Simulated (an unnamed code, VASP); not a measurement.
# TiO2 in two plane-wave programs

One calculation is typed for both programs; each brings its own data sets. How far apart do they land? The cell is taken from a series of runs on this material, whose earlier steps may have relaxed, scaled, displaced or heated it; both programs get it as it stands.

Method: plane waves, with VASP 6.6.1 beside it; LDA, in the unnamed code.

## Step 1: The structure

Symmetry: P3_121, No. 152, trigonal system. The conventional cell has a = 5.291 Å, b = 5.291 Å, c = 6.133 Å, α = 90.00°, β = 90.00°, γ = 120.00°. Ti has 4 O at 1.79 to 1.80 Å nearest. Nearest to O lie 2 Ti at 1.79 to 1.80 Å. Farther neighbours and most contacts between anions are not listed.

Structure file:

```xyz
9
Lattice="5.2910 0.0000 0.0000 -2.6455 4.5821 0.0000 0.0000 0.0000 6.1330" Properties=species:S:1:pos:R:3 pbc="T T T"
Ti   -0.2214    4.5821    2.0443
Ti   -1.2120    2.0993    4.0887
Ti    1.4335    2.4828    0.0000
O     1.4162    1.3204    1.3736
O     3.4394    0.5663    3.4180
O     3.0808    2.6955    5.4623
O     0.4353    1.8867    4.7594
O    -1.2293    3.2618    2.7150
O     0.7939    4.0158    0.6707
```

## Step 2: VASP: single point, LDA

A single point takes one fixed geometry, so differences don't come from the geometry; what else differs is listed under the comparison.

Lines of VASP's logs that name or quote its potential files are left out.

The input, INCAR:

```
SYSTEM = TiO2
PREC = Accurate
ENCUT = 520
EDIFF = 1E-06
NELM = 120
ISMEAR = 0
SIGMA = 0.01
LREAL = .FALSE.
ALGO = Normal
GGA = PW92
NBANDS = 45
LASPH = .TRUE.
LORBIT = 11
LWAVE = .FALSE.
LCHARG = .FALSE.
ISIF = 2
GGA_COMPAT = .FALSE.
EFERMI = MIDGAP
KPAR = 2
```

The input, POSCAR:

```
TiO2
1.0
    5.2910000000      0.0000000000      0.0000000000
   -2.6455000000      4.5821404114      0.0000000000
    0.0000000000      0.0000000000      6.1330000000
Ti O
3 6
Direct
    0.4581547199      1.0000000000      0.3333333333
    0.0000000000      0.4581547199      0.6666666667
    0.5418452801      0.5418452801      0.0000000000
    0.4117446940      0.2881530826      0.2239738742
    0.7118469174      0.1235916113      0.5573072075
    0.8764083887      0.5882553060      0.8906405409
    0.2881530826      0.4117446940      0.7760261258
    0.1235916113      0.7118469174      0.4426927925
    0.5882553060      0.8764083887      0.1093594591
```

The input, KPOINTS:

```
Automatic mesh
0
Gamma
6 6 4
0 0 0
```

The projector-augmented-wave data sets are Ti_sv and O (LDA family, release 64).

Launch:

```
$ mpirun -np 2 vasp_std
```

Numbers of over 12 decimals in the logs are rounded to 6 here.

The program printed:

```text
[banner, memory and clock lines left out]
running    2 mpi-ranks, on    1 nodes
 distrk:  each k-point on    1 cores,    2 groups
 distr:  one band on    1 cores,    1 groups

 POSCAR found type information on POSCAR TiO
 POSCAR found :  2 types and       9 ions
|                                                                             |
|               ----> ADVICE to this user running VASP <----                  |
|                                                                             |
|     You enforced a specific xc type in the INCAR file but a different       |
|     [... a line on the potential file left out ...]
|     I HOPE YOU KNOW WHAT YOU ARE DOING!                                     |
|                                                                             |

 LDA part: xc-table for (Slater(with rela. corr.)+PW92), standard interpolation
 POSCAR, INCAR and KPOINTS ok, starting setup
 FFT: planning ... GRIDC
 FFT: planning ... GRID_SOFT
 FFT: planning ... GRID
 WAVECAR not read
 entering main loop
       N       E                     dE             d eps       ncg     rms          rms(c)
DAV:   1     0.104979635032E+04    0.10498E+04   -0.36815E+04  2200   0.173E+03
DAV:   2     0.756426844177E+02   -0.97415E+03   -0.93770E+03  2473   0.532E+02
DAV:   3    -0.953528452265E+02   -0.17100E+03   -0.16941E+03  2876   0.210E+02
DAV:   4    -0.108784192652E+03   -0.13431E+02   -0.13414E+02  3448   0.577E+01
DAV:   5    -0.109565544533E+03   -0.78135E+00   -0.78112E+00  3192   0.111E+01    0.441E+01
DAV:   6    -0.873470917842E+02    0.22218E+02   -0.18223E+02  3413   0.102E+02    0.180E+01
DAV:   7    -0.866028009930E+02    0.74429E+00   -0.41130E+01  3128   0.401E+01    0.124E+01
DAV:   8    -0.863552980855E+02    0.24750E+00   -0.44962E+00  2888   0.177E+01    0.308E+00
DAV:   9    -0.862955747707E+02    0.59723E-01   -0.84043E-01  3153   0.670E+00    0.131E+00
DAV:  10    -0.863009570652E+02   -0.53823E-02   -0.15593E-01  2952   0.337E+00    0.660E-01
DAV:  11    -0.862993855503E+02    0.15715E-02   -0.28685E-02  2716   0.144E+00    0.146E-01
DAV:  12    -0.862995690334E+02   -0.18348E-03   -0.12577E-03  2883   0.211E-01    0.348E-02
DAV:  13    -0.862995608479E+02    0.81855E-05   -0.16745E-04  3247   0.822E-02    0.972E-03
DAV:  14    -0.862995615486E+02   -0.70079E-06   -0.10377E-05  2915   0.202E-02    0.613E-03
DAV:  15    -0.862995616159E+02   -0.67246E-07   -0.20370E-06  1753   0.759E-03
   1 F= -.86299562E+02 E0= -.86299562E+02  d E =0.000000E+00
```

OUTCAR, selected parts (step 2):

```text
ion  position               nearest neighbor table
   1  0.458  0.000  0.333-   4 1.79   8 1.79   9 1.80   5 1.80
   2  0.000  0.458  0.667-   7 1.79   5 1.79   6 1.80   8 1.80
   3  0.542  0.542  0.000-   9 1.79   6 1.79   4 1.80   7 1.80
   4  0.412  0.288  0.224-   1 1.79   3 1.80
   5  0.712  0.124  0.557-   2 1.79   1 1.80
   6  0.876  0.588  0.891-   3 1.79   2 1.80
   7  0.288  0.412  0.776-   2 1.79   3 1.80
   8  0.124  0.712  0.443-   1 1.79   2 1.80
   9  0.588  0.876  0.109-   3 1.79   1 1.80

  LATTYP: Found a hexagonal cell.
 ALAT       =     5.2910000000
 C/A-ratio  =     1.1591381591

 Subroutine GETGRP returns: Found  6 space group operations
 (whereof  2 operations were pure point group operations)

The static configuration has the point symmetry C_2 .
 The point group associated with its full space group is D_3 .

 Found     24 irreducible k-points:

   k-points           NKPTS =     24   k-points in BZ     NKDIM =     24   number of bands    NBANDS=     45

   dimension x,y,z NGX =    40 NGY =   40 NGZ =   48
   dimension x,y,z NGXF=    80 NGYF=   80 NGZF=   96

   ENCUT  =  520.0 eV  38.22 Ry    6.18 a.u.   9.84  9.84 11.40*2*pi/ulx,y,z

   NELECT =      72.0000    total number of electrons

 k-points in reciprocal lattice and weights: Automatic mesh
   0.00000000  0.00000000  0.00000000       0.007
   0.16666667  0.00000000  0.00000000       0.042
   0.33333333  0.00000000  0.00000000       0.042
   0.50000000  0.00000000  0.00000000       0.021
   0.16666667  0.16666667  0.00000000       0.042
   0.33333333  0.16666667  0.00000000       0.083
   0.33333333  0.33333333  0.00000000       0.014
   0.00000000  0.00000000  0.25000000       0.014
   0.16666667  0.00000000  0.25000000       0.042
[...]
0.33333333  0.16666667  0.50000000       0.083
   0.33333333  0.33333333  0.50000000       0.014

 average (electrostatic) potential at core
       1 -79.7969       2 -79.7969       3 -79.7969       4 -74.8017       5 -74.8017
       6 -74.8017       7 -74.8017       8 -74.8017       9 -74.8017

 E-fermi :   1.0625

 k-point     1 :       0.0000    0.0000    0.0000
  band No.  band energies     occupation
    ...
     32      -1.6523      2.00000
     33      -1.6523      2.00000
     34      -1.0950      2.00000
     35      -1.0360      2.00000
     36      -1.0360      2.00000
     37       3.0660      0.00000
     38       3.5311      0.00000
     39       3.5311      0.00000
     40       3.8754      0.00000
     41       3.8754      0.00000
    ...

 k-point     2 :       0.1667    0.0000    0.0000
  band No.  band energies     occupation
    ...
     32      -1.6075      2.00000
     33      -1.4046      2.00000
     34      -1.1783      2.00000
     35      -1.1463      2.00000
     36      -0.9910      2.00000
     37       3.1344      0.00000
     38       3.4380      0.00000
     39       3.5221      0.00000
     40       3.8201      0.00000
     41       3.9475      0.00000
    ...

 k-point     3 :       0.3333    0.0000    0.0000
  band No.  band energies     occupation
    ...
     32      -1.5512      2.00000
     33      -1.4724      2.00000
     34      -1.3910      2.00000
     35      -1.0745      2.00000
     36      -0.8357      2.00000
     37       3.1785      0.00000
     38       3.2613      0.00000
     39       3.5210      0.00000
     40       3.9228      0.00000
     41       4.2869      0.00000
    ...

  Total        1.5041298      1.5041298     -0.5255162      0.0000000      0.0000000     -0.0000000
  in kB       16.2075279     16.2075279     -5.6626224      0.0000000      0.0000000     -0.0000000
  external PRESSURE =       8.9174778 kB  Pullay stress =       0.0000000 kB

  energy-cutoff  :      520.00
  volume of cell :      148.69
      direct lattice vectors                 reciprocal lattice vectors
     5.291000000  0.000000000  0.000000000     0.189000189  0.109119310  0.000000000
    -2.645500000  4.582140411  0.000000000     0.000000000  0.218238620  0.000000000
     0.000000000  0.000000000  6.133000000     0.000000000  0.000000000  0.163052340

 POSITION                                       TOTAL-FORCE (eV/Angst)
 -----------------------------------------------------------------------------------
      2.42410      0.00000      2.04433         0.001665      0.000000      0.000000
     -1.21205      2.09933      4.08867        -0.000833      0.001442      0.000000
      1.43345      2.48281      0.00000        -0.000833     -0.001442      0.000000
      1.41623      1.32036      1.37363        -0.062254      0.016972      0.038211
      3.43942      0.56631      3.41797         0.016429     -0.062399      0.038211
      3.08085      2.69547      5.46230         0.045825      0.045427      0.038211
      0.43535      1.88667      4.75937         0.045825     -0.045427     -0.038211
     -1.22927      3.26178      2.71503        -0.062254     -0.016972     -0.038211
      0.79392      4.01583      0.67070         0.016429      0.062399     -0.038211
 -----------------------------------------------------------------------------------
    total drift:                                0.000002      0.000002      0.000000

  FREE ENERGIE OF THE ION-ELECTRON SYSTEM (eV)
  ---------------------------------------------------
  free  energy   TOTEN  =       -86.2995616159 eV

  energy  without entropy=      -86.2995616159  energy(sigma->0) =      -86.29956162

 total charge
# of ion       s       p       d       tot
------------------------------------------
    1        2.273   6.319   2.040  10.632
    2        2.273   6.319   2.040  10.632
    3        2.273   6.319   2.040  10.632
    4        1.571   3.472   0.000   5.043
    5        1.571   3.472   0.000   5.043
    6        1.571   3.472   0.000   5.043
    7        1.571   3.472   0.000   5.043
    8        1.571   3.472   0.000   5.043
    9        1.571   3.472   0.000   5.043
--------------------------------------------------
tot         16.242  39.788   6.121  62.151

[... 3 further parts left out ...]
```

This run has no spin polarisation, so a moment on Ti, if there is one, isn't seen.

## Step 3: unnamed code: single point, LDA

The unnamed code runs on its PAW soft_1 files.

The same cell, functional (in two slightly different forms) and mesh now go to the unnamed code, which takes its cutoff from its data sets.

The input, input.yaml:

```yaml
crystal:
  lattice:
    - [5.291, 0.0, 0.0]
    - [-2.6455, 4.5821404114, 0.0]
    - [0.0, 0.0, 6.133]
  atoms:
    - { symbol: Ti, position: [0.4581547199, 0.0, 0.3333333333] }
    - { symbol: Ti, position: [0.0, 0.4581547199, 0.6666666667] }
    - { symbol: Ti, position: [0.5418452801, 0.5418452801, 0.0] }
    - { symbol: O, position: [0.411744694, 0.2881530826, 0.2239738742] }
    - { symbol: O, position: [0.7118469174, 0.1235916113, 0.5573072075] }
    - { symbol: O, position: [0.8764083887, 0.588255306, 0.8906405409] }
    - { symbol: O, position: [0.2881530826, 0.411744694, 0.7760261258] }
    - { symbol: O, position: [0.1235916113, 0.7118469174, 0.4426927925] }
    - { symbol: O, position: [0.588255306, 0.8764083887, 0.1093594591] }
kpoints:
  mp_grid: { grid: [6, 6, 4] }
hamiltonian:
  xc: lda
  pseudopotentials: { kind: paw, paw: { folder: soft_1 }, xc_functional: pbe }
scf:
  occupations: { method: fixed }
  n_extra_bands: 55
output:
  optics: { e_range: [0, 15], de: 0.05, sigma: 0.15, scissors: 2.337 }
```

Launch:

```
$ dft run input.yaml --threads 4 --pin off --max-ram 138240MiB --backend cuda --events-out ev --progress --plain --runs-dir out --devices 1 --max-vram 26GiB
```

The program printed:

```text
scf.n_extra_bands = 55 over 36 filled bands (N_el = 72.0): the run solves 91 bands
GPUs: using 1 of 1 available (devices: 1).
Engine: dft, x86_64-unknown-linux-gnu
Pseudopotentials: kind: paw
Pseudopotential: Ti, paw, valence charge 12, recommended cutoff 420 eV (normal), soft_1/Ti.paw
Pseudopotential: O, paw, valence charge 6, recommended cutoff 420 eV (normal), soft_1/O.paw
Functional definition: SPW92
  exchange = slater_x
  correlation = pw_c
device memory: the entry about to start is reckoned to put 4.3 GiB on a device that reports 68.1 GiB free (of which the cap on the GPU budget leaves the run 26.0 GiB)
GPU FFT provider: cuFFT
GPU libraries: cuBLAS 13.8.2, cuFFT 12.4.0, cuSOLVER 12.3.4
Crystal: 9 atoms, lattice volume = 148.689 Å³
Basis set: ecut = 420 eV, 2943 PW (Γ)
Bands: 91, of which v1, the nominal top of the filled ones, is band 36 counted from 1 (35 counted from 0)
Symmetry: 6 space group operations
Space group: P3121 (ITA 152), of the structure as read, at distance tolerance 5.3e-5 Å
k-points: 24 of 144 (time reversal used)
Non-local potential: Ti, projectors of the file, l = 0: 3, l = 1: 2, l = 2: 3, l = 3: 1
Non-local potential: O, projectors of the file, l = 0: 2, l = 1: 2, l = 2: 1
PAW form: soft (Blöchl's): semilocal exchange-correlation on the pseudo side does not see the compensation charge
PAW frozen core: Ti, regenerated for the run's functional, and the local potential with it (the file was generated under x = pbe(κ = 0.804, μ = 0.219515), c = pbe(β = 0.066725))
PAW frozen core: O, regenerated for the run's functional, and the local potential with it (the file was generated under x = pbe(κ = 0.804, μ = 0.219515), c = pbe(β = 0.066725))
PAW one-centre angular grid: Ti, 590 points (default); XC on 64 Gauss nodes
PAW one-centre angular grid: O, 110 points (default); XC on 64 Gauss nodes
Initial density: superposition of atomic densities (chi_scale 0.1, normalization cell, long waves kept (reshape's long-wave potential 0.01 eV rms))
Initial wavefunctions: pseudopotential atomic-orbital guess
GPU buffer pool allocated for 58320 grid points (all kernels)
GPU transforms: local potential and band sums: pruned to the plane-wave sphere, on 36×36×45
Functional: x = slater, c = lda
SCF iter   1: F=—  HF=-10696.039227 eV  |F-HF|=—  |Δ(HF+E_count)|=         —  Δρ=5.43e-2  dr2=6.22e0  ethr=3.10e-3  ⟨swp⟩=4.8  Hψ=7148  notcnv=0  defer=1168
preconditioner: auto → Resta (q_TF=auto, 2.418 Å⁻¹)  ε∞=2.0  [insulator: Δε(μ)=3.094 eV  Ē_g=21.385 eV  n_scr=28 (ndim 8)  ℏωp=21.1 eV  f_vac=0.069  ε∞_Penn≈2.0]
SCF iter   2: F=—  HF=-10694.109621 eV  |F-HF|=—  |Δ(HF+E_count)|=    1.93e0  Δρ=2.56e-2  dr2=1.11e0  ethr=3.10e-3  ⟨swp⟩=3.0  Hψ=3528  notcnv=0  defer=1104
SCF iter   3: F=—  HF=-10693.951060 eV  |F-HF|=—  |Δ(HF+E_count)|=   1.59e-1  Δρ=2.41e-2  dr2=7.45e-1  ethr=1.54e-3  ⟨swp⟩=2.0  Hψ=1868  notcnv=0  defer=1107
SCF iter   4: F=—  HF=-10693.837215 eV  |F-HF|=—  |Δ(HF+E_count)|=   1.14e-1  Δρ=7.97e-3  dr2=1.13e-1  ethr=1.03e-3  ⟨swp⟩=2.0  Hψ=1653  notcnv=0  defer=1179
SCF iter   5: F=—  HF=-10693.825209 eV  |F-HF|=—  |Δ(HF+E_count)|=   1.20e-2  Δρ=2.47e-3  dr2=1.10e-2  ethr=1.56e-4  ⟨swp⟩=2.0  Hψ=2576  notcnv=0  defer=1264
SCF iter   6: F=—  HF=-10693.825872 eV  |F-HF|=—  |Δ(HF+E_count)|=   6.62e-4  Δρ=3.17e-4  dr2=1.37e-4  ethr=1.52e-5  ⟨swp⟩=2.0  Hψ=1563  notcnv=0  defer=1269
SCF iter   7: F=—  HF=-10693.825453 eV  |F-HF|=—  |Δ(HF+E_count)|=   4.18e-4  Δρ=6.47e-5  dr2=5.91e-6  ethr=1.91e-7  ⟨swp⟩=2.3  Hψ=1506  notcnv=0  defer=1111
SCF iter   8: F=—  HF=-10693.825987 eV  |F-HF|=—  |Δ(HF+E_count)|=   5.34e-4  Δρ=6.66e-6  dr2=5.60e-8  ethr=8.20e-9  ⟨swp⟩=2.0  Hψ=2685  notcnv=0  defer=1106
SCF iter   9: F=—  HF=-10693.825987 eV  |F-HF|=—  |Δ(HF+E_count)|=   5.49e-8  Δρ=4.18e-6  dr2=2.34e-8  ethr=7.78e-11  ⟨swp⟩=2.0  Hψ=1866  notcnv=0  defer=1106
SCF iter  10: F=—  HF=-10693.825987 eV  |F-HF|=—  |Δ(HF+E_count)|=   2.75e-9  Δρ=7.71e-7  dr2=6.19e-10  ethr=3.24e-11  ⟨swp⟩=2.9  Hψ=2038  notcnv=0  defer=1106
SCF iter  11: F=—  HF=-10693.825987 eV  |F-HF|=—  |Δ(HF+E_count)|=  5.33e-10  Δρ=1.05e-7  dr2=1.27e-11  ethr=1.00e-12  ⟨swp⟩=2.0  Hψ=1512  notcnv=0  defer=1106
SCF iter  12: F=-10693.825987 eV  HF=-10693.825987 eV  |F-HF|=1.82e-12  |Δ(HF+E_count)|=  1.82e-11  Δρ=1.92e-8  dr2=4.42e-13  ethr=1.00e-12  ⟨swp⟩=12.0  Hψ=14238  notcnv=0
SCF 1 converged in 12 iterations: F = -10693.825987 eV  dr2 = 4.42e-13
  greatest PAW one-centre occupation: 0.998 electrons in one spin orbital (limit 2), on the Ti atom at site 2 (counted from 0), in its partial waves of l = 0
device memory: the entry about to start is reckoned to put 0.1 GiB on a device that reports 68.1 GiB free (of which the cap on the GPU budget leaves the run 26.0 GiB)
Optics k sum: 0 of 24 k-points
Optics k sum: 2 of 24 k-points
[...]
Optics k sum: 24 of 24 k-points
device memory: the entry about to start is reckoned to put 0.1 GiB on a device that reports 73.2 GiB free (of which the cap on the GPU budget leaves the run 26.0 GiB)
SCF converged after 12 iterations
Free energy (F): -10693.825987 eV
Harris-Foulkes:  -10693.825987 eV  (|F-HF|=1.82e-12)
Internal energy: -10693.825987 eV  (E = F + TS)
E sigma→0 (E₀):  -10693.825987 eV
Fermi energy:    1.872390 eV
--- Per-component energies (eV) ---
  E_band       = -998.454375
  E_kinetic    = 1843.335375
  E_local      = -7439.044925  (includes V_loc(G=0)·N_el)
  E_nonlocal   = 515.699830
  E_hartree    = 2921.324999
  E_xc         = -764.653308
  E_vxc        = -974.121210  (∫ρ·V_xc dr)
  E_paw        = -3889.230823  (= ΣΔE_a)
  E_vpaw       = -786.977861  (= ΣTr[D̂ρ^β])
  E_aug_tail   = 0.004434  (compensation charges beyond the density's cutoff)
  E_ewald      = -3882.820950
  E_core_change = 1.559381  (= ΣΔE_core)
  E_smearing   = -0.000000  (= −TS)
  E_closure    = -0.000000  (closes the sum)
  Σ components = -10693.825987   (vs F -10693.825987, Δ=0.00e0)
--- Band table (eV; the first three rows and the last of 24) ---
  k-point 0: bands = [... 32 lower, 0.9680, 1.5251, 1.5807, 1.5807, 5.7151, 6.1823, 6.1823, 6.5247, ... 51 higher]
  k-point 1: bands = [... 32 lower, 1.2631, 1.6275, 1.6692, 1.7327, 5.7384, 5.8761, 6.1640, 6.3828, ... 51 higher]
  k-point 2: bands = [... 32 lower, 1.2304, 1.7978, 1.7978, 1.8042, 5.5240, 6.0476, 6.0476, 6.2573, ... 51 higher]
  k-point 23: bands = [... 32 lower, 1.1023, 1.3653, 1.3653, 1.5982, 6.4367, 6.4367, 6.4609, 6.7981, ... 51 higher]
```

Run time: 21 s. Hardware: 1 × NVIDIA H100 80GB HBM3 (shared by up to 3 runs) with 4 threads of AMD EPYC 7R13 (Zen 3), shared host; peak memory 2.1 GiB.

Reading the cycles: dr2 is the Hartree energy of the density residual (eV), the measure of convergence; HF is the Harris–Foulkes estimate of the energy, which meets the free energy F at convergence.

## Step 4: Side by side

Known differences besides the potentials themselves: fixed occupations in the unnamed code, narrow Gaussian smearing in VASP; the cutoff is 420 eV in the unnamed code and 520 eV in VASP; VASP's log shows a relativistic correction to its local exchange, the unnamed code's none. Total energies have different zeros and are not compared.

Both answers:

```
              quantity  unnamed  VASP  difference
gap on the k mesh (eV)   3.652  3.618      +0.033
```

A gap on the mesh is an upper bound, since the band edges may lie between its points.

## Step 5: Results

| Property | Result |
| --- | --- |
| difference in gap on the k mesh (single point, LDA) | 0.033 eV |

In words: The difference in gap on the k mesh is 0.033 eV (single point, LDA), within the 0.08 eV picked in this series as the mark of a large difference. How closely two codes agree says nothing of how well the functional describes the real material.

[Lines on the potential files, build, host, timing and source positions are cut from VASP's logs without a mark.]

[Logs are printed without paths, hosts, clocks, repeated set-up lines and the standing remarks that a program may print on its own settings, such as how far it seeks lower states.]

[Hosts, paths, dates, database ids (printed as entryN), source tags and the programs' standing remarks are cut or masked in the printed files.]

[VASP runs that did not converge can be left out without a line of their own.]
